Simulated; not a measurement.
# K2PtI6: the band gap up the ladder of functionals

The task here is to estimate one member of a computed series from the others.

Program: an electronic-structure code. PAW datasets, plane waves. Calculated at 0 K for a non-magnetic cell.

## Starting point

The cell was relaxed beforehand with r2SCAN.

The symmetry is P4/mnc (No. 128, tetragonal); a = 7.658 Å, c = 11.941 Å in the conventional setting, 38.90 Å³ an atom. Around K lie 8 I at 3.68–3.84 Å; around Pt lie 6 I at 2.70 Å; around I lie 1 Pt at 2.70 Å and 2 K at 3.68 Å; around I lie 1 Pt at 2.70 Å and 4 K at 3.84 Å.

Coordinates:

```
K Pt I
1.0
     7.65794    0.00000    0.00000
     0.00000    7.65794    0.00000
     0.00000    0.00000   11.94108
K Pt I
4 2 12
Cartesian
  3.8290 0.0000 8.9558
  0.0000 3.8290 8.9558
  3.8290 0.0000 2.9853
  0.0000 3.8290 2.9853
  3.8290 3.8290 5.9705
  0.0000 0.0000 0.0000
  5.3957 1.4788 0.0000
  5.3078 1.5667 5.9705
  2.3501 6.0912 5.9705
  2.2623 6.1791 0.0000
  6.0912 5.3078 5.9705
  1.5667 2.3501 5.9705
  0.0000 0.0000 2.6969
  3.8290 3.8290 3.2737
  0.0000 0.0000 9.2442
  3.8290 3.8290 8.6674
  6.1791 5.3957 0.0000
  1.4788 2.2623 0.0000
```

The first run:

Input file input.yaml:

```yaml
crystal:
  lattice:
    - [7.6579398247, 0.0, 0.0]
    - [0.0, 7.6579398247, 0.0]
    - [0.0, 0.0, 11.9410776852]
  atoms:
    - { symbol: K, position: [0.5, 0.0, 0.75] }
    - { symbol: K, position: [0.0, 0.5, 0.75] }
    - { symbol: K, position: [0.5, 0.0, 0.25] }
    - { symbol: K, position: [0.0, 0.5, 0.25] }
    - { symbol: Pt, position: [0.5, 0.5, 0.5] }
    - { symbol: Pt, position: [0.0, 0.0, 0.0] }
    - { symbol: I, position: [0.7045870041, 0.1931096916, 0.0] }
    - { symbol: I, position: [0.6931096916, 0.2045870041, 0.5] }
    - { symbol: I, position: [0.3068903084, 0.7954129959, 0.5] }
    - { symbol: I, position: [0.2954129959, 0.8068903084, 0.0] }
    - { symbol: I, position: [0.7954129959, 0.6931096916, 0.5] }
    - { symbol: I, position: [0.2045870041, 0.3068903084, 0.5] }
    - { symbol: I, position: [0.0, 0.0, 0.2258492567] }
    - { symbol: I, position: [0.5, 0.5, 0.2741507433] }
    - { symbol: I, position: [0.0, 0.0, 0.7741507433] }
    - { symbol: I, position: [0.5, 0.5, 0.7258492567] }
    - { symbol: I, position: [0.8068903084, 0.7045870041, 0.0] }
    - { symbol: I, position: [0.1931096916, 0.2954129959, 0.0] }
kpoints:
  mp_grid: { grid: [4, 4, 2] }
  band_path:
    path:
      - [[0.0, 0.0, 0.0], [-6.407579111203e-51, 0.5, 0.0], [0.5, 0.5, 0.0], [0.0, 0.0, 0.0], [0.0, 0.0, 0.5], [-6.407579111203e-51, 0.5, 0.5], [0.5, 0.5, 0.5], [0.0, 0.0, 0.5]]
      - [[-6.407579111203e-51, 0.5, 0.0], [-6.407579111203e-51, 0.5, 0.5]]
      - [[0.5, 0.5, 0.0], [0.5, 0.5, 0.5]]
    npoints: 10
hamiltonian:
  xc: pbe
scf:
  occupations: { method: fermi_dirac, width: 0.02 }
  n_extra_bands: 8
output:
  forces: true
  stress: true
  eigenvalues: true
```

Among the steps run: Band structure with PBE; r2SCAN at the same geometry; HSE06; PBE+SOC; PBE0 at the same geometry.

One of the session's tables, all rows but one given; the rest of the session is left out.

```
  level  gap (eV)
    PBE      0.88
 r2SCAN      1.07
  HSE06      1.56
PBE+SOC      0.65
   PBE0         ?
```

Estimate the missing values for PBE0.

**Answer.** gap (eV): 2.22. In the column «gap (eV)» it is the highest.

Meshes: PBE 4×4×2, r2SCAN 4×4×2, HSE06 2×2×2, PBE+SOC 4×4×2, PBE0 2×2×2

In words: The gap runs from 0.65 eV (PBE+SOC) to 2.22 eV (PBE0). PBE reaches 57 % of the HSE06 value, and r2SCAN 69 %. PBE0 lies 0.66 eV above HSE06, which differs from it by screening the long-range exchange.

Limits of these values: Warnings in the runs' records: stress scf threshold loose, stress exchange threshold loose.

Timing: 5 timed runs behind this (inputs of 18 atoms) needed 9.8 s to 2 min of wall time each (median 17 s), on one NVIDIA H100 GPU, with 4 threads of AMD EPYC 7R13 (Zen 3). For example: r2SCAN single point, 9.8 s; PBE band structure, 12 s; HSE06 single point, 90 s; PBE0 single point, 2 min. The times give a sense of scale, and aren't a controlled comparison. The hosts were shared, so the times are rough. The program was a development build.
